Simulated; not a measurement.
Crystal: Bi2Pd (Urvantsevite).

```
Bi Pd
1.0
    -1.68100    1.68100    6.49150
     1.68100   -1.68100    6.49150
     1.68100    1.68100   -6.49150
Bi Pd
2 1
Direct
  0.63700 0.63700 0.00000
  0.36300 0.36300 0.00000
  0.00000 0.00000 0.00000
```

Program: an electronic-structure code. Alike in all runs: task band structure; potentials or basis built-in PAW; no spin polarisation; cell as given; k mesh 11 × 11 × 11; cutoff (eV) 420; smearing fermi-dirac 0.05 eV.

Question: Order these runs on this cell by their pressure, lowest first.
A. level BLYP
B. level RPBE
C. level PBEsol

Answer: C (-1.3 GPa), B (5.2 GPa), A (8.7 GPa).

Caveats: the PAW data sets come from PBE, with cores solved anew for the run's functional, which leaves a small shift of forces and pressure.

Run times: 3 timed runs behind this (inputs of 3 atoms) took 9.7 to 10 s of wall time each, on 2 threads of Arm Neoverse V2. The hosts were shared, so the times are rough. The program was a development build.
